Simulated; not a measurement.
**KMnAs**

Level of theory: DFT, PBE with spin–orbit coupling, two-component spinors; plane waves to 420 eV with PAW datasets, Γ-centred 6×6×4 mesh, 0.05 eV Gaussian smearing; PAW files: the program's generated set soft_2.

```
CELL_PARAMETERS angstrom
4.15316 0.00000 0.00000
0.00000 4.15316 0.00000
0.00000 0.00000 10.43389
ATOMIC_POSITIONS crystal
As 0.50000 0.00000 0.12894
As 0.00000 0.50000 0.87106
K 0.50000 0.00000 0.70359
K 0.00000 0.50000 0.29641
Mn 0.50000 0.50000 0.00000
Mn 0.00000 0.00000 0.00000
```

The chain of runs began from a structure of the Materials Project database, expanded in volume; all values here are this work's own. Such entries can be computed or ordered models and not known phases.

Magnetic state: ferromagnetic, site spin moments Mn 2.98 μB, along [001] (Cartesian), which lowers the symmetry.

The cell is relaxed to zero pressure at this level.

Path: Γ–X–M–Γ–Z–R–A–Z | X–R | M–A, with Γ = (0.000, 0.000, 0.000), X = (0.000, 0.500, 0.000), M = (0.500, 0.500, 0.000), Z = (0.000, 0.000, 0.500), R = (0.000, 0.500, 0.500), A = (0.500, 0.500, 0.500) in reciprocal vectors of the calculation's cell.

Bands as a text map, energy in eV from the Fermi level (dashes), each leg drawn with the same width:
```
  2.86 |******    ** ***********      ** * **      ******
  2.57 | * ***** **  **  *    *****  **   * *************
  2.29 |***** * *****************  *********  **   ******
  2.00 |   **  **    *     **** **  *  * ***    ***      
  1.71 |*** *  **  *** ******* ** ***  **  *             
  1.43 |**** ****  ** ******* ** ****     *********      
  1.14 | ******  ****** *** *******  ********************
  0.86 |****** ******************* **********************
  0.57 |*******      **************     ***********      
  0.29 |  **** **   *** **    **** **   **  *******      
  0.00 |**-*-***-*****-*-------*****-***-*--*************
 -0.29 |  * *  **  ****       ***  **  ****              
 -0.57 |****    ****************    ********       ******
 -0.86 |***     *  *  *********     *  *  **             
 -1.14 |**       * *   *******       * *   *             
 -1.43 |***       *   *********       *   **       ******
 -1.71 |****      ** ***********      ** ***       ******
 -2.00 |   ******* ***         ******* ***  *******      
 -2.29 |*************************************************
 -2.57 |*************************************************
 -2.86 |*****  *****************   *********       ******
 -3.14 |****    ****************    ********       ******
 -3.43 |*** *****  ************ *****  ************      
 -3.71 |  ***        **       ***        **              
 -4.00 |****        ************        ****             
 -4.29 |*********   * ***************   * *********      
 -4.57 |*******  ******************  ********************
 -4.86 |       **   *              **   *                
        Γ    X    M    Γ    Z    R    A    ZX     RM    A
```

**Question.** By these bands, is it a metal or an insulator, and if it has a gap, where are the band edges on this path?

**Answer.** A metal: bands cross the Fermi level.

Site moments are of spin, integrated over Gaussian weights of 0.5 Å, which gives about a tenth less on f atoms than spheres do. No antiparallel order was tried.

The run behind this (6 atoms in its input, 3 SCF iterations) took 2.2 min on 4 threads of Intel Xeon 6975P-C (Granite Rapids), with a peak memory of 3.2 GiB. Launch command: `dft run input.yaml --threads 4 --pin off --max-ram 7168MiB --backend cpu --events-out ev --progress --plain --runs-dir out`. The host was shared, and the program was a development build.
